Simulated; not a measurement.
# Magnetic states of CoCu₂GeS₄

```yaml
crystal:
  lattice:
    - [-5.29570, 5.29570, 10.47090]
    - [2.64785, -2.64785, 5.23545]
    - [2.64785, 2.64785, -5.23545]
  atoms:
    - { symbol: Co, position: [0.00000, 0.00000, 0.00000] }
    - { symbol: Cu, position: [0.37500, 0.25000, 0.50000] }
    - { symbol: Cu, position: [0.12500, 0.75000, 0.50000] }
    - { symbol: Ge, position: [0.25000, 0.50000, 0.00000] }
    - { symbol: S, position: [0.19350, 0.38700, 0.51000] }
    - { symbol: S, position: [0.30650, 0.12300, 0.00000] }
    - { symbol: S, position: [0.43850, 0.87700, 0.49000] }
    - { symbol: S, position: [0.06150, 0.61300, 0.00000] }
    - { symbol: Co, position: [0.50000, 0.00000, 0.00000] }
    - { symbol: Cu, position: [0.87500, 0.25000, 0.50000] }
    - { symbol: Cu, position: [0.62500, 0.75000, 0.50000] }
    - { symbol: Ge, position: [0.75000, 0.50000, 0.00000] }
    - { symbol: S, position: [0.69350, 0.38700, 0.51000] }
    - { symbol: S, position: [0.80650, 0.12300, 0.00000] }
    - { symbol: S, position: [0.93850, 0.87700, 0.49000] }
    - { symbol: S, position: [0.56150, 0.61300, 0.00000] }
```

All energies were calculated with an electronic-structure code (r2SCAN; 500 eV; 3×6×6 Γ-centred mesh; fermi-dirac occupations of width 0.050 eV). The atoms are fixed and numbered as listed; spin is collinear, without spin-orbit coupling.

Different starts of the self-consistent cycle ended in different solutions. Their moments in μB:

```csv
state,Co1,Co9,other atoms together,size of the net moment a cell
A,2.32,-2.32,0.00,0.00
B,2.34,2.34,0.80,6.00
C,0.00,0.00,0.00,0.00
```

Site moments are taken in small spheres that don't touch (radius about 0.4 of the atom's shortest bond), so those of the magnetic atoms read low, and they needn't add up to the net moment. State C was run without spin polarisation.

Problem. Rank the states by energy at zero smearing.

Solution. State A (antiparallel, compensated) is lowest; B (parallel moments) lies 2.7 meV above it, C (without moments) lies 208 meV above it, all counted an atom of the cell.

Problem. Which states have a gap on the mesh, and what pressure does each exert on this cell?

Solution. A: gap 0.82 eV, -1.1 GPa; B: gap 0.36 eV, -1.0 GPa; C: no gap, -3.6 GPa (positive in compression). Moments take up room: without them the pressure is lower, so that state wants a smaller cell.

Problem. Compare the parallel order B with the antiparallel order A.

Solution. Between B and A the moments keep their size (2.34 against 2.32 μB in the mean), so the difference mostly measures the exchange between the flipped sites: the antiparallel order gains 22 meV for each Co atom. The nearest flipped pair stands 5.30 Å apart. No flipped pair shares an anion, so the coupling runs over more than one atom.

Problem. How much does the cell gain by forming moments?

Solution. 208 meV an atom of the cell, or 1664 meV for each Co atom, against state C, which has none. A run without spin would miss this and give wrong energies and forces. That state isn't the paramagnet, which keeps its moments, so this is no ordering energy.

The cell is that of a Crystallography Open Database entry, unchanged but doubled along one cell vector so that moments can oppose.

Caveats: only orders that fit this cell and collinear spins were tried, so the true order may need a larger cell or canted moments; atoms and cell are not relaxed, and each state would relax in its own way; semilocal functionals without U often misplace the states of 3d oxides, halides and chalcogenides; the k mesh is coarse, so differences of a few meV are uncertain where a state is a metal; one start a pattern, so a lower state of the same pattern may exist.
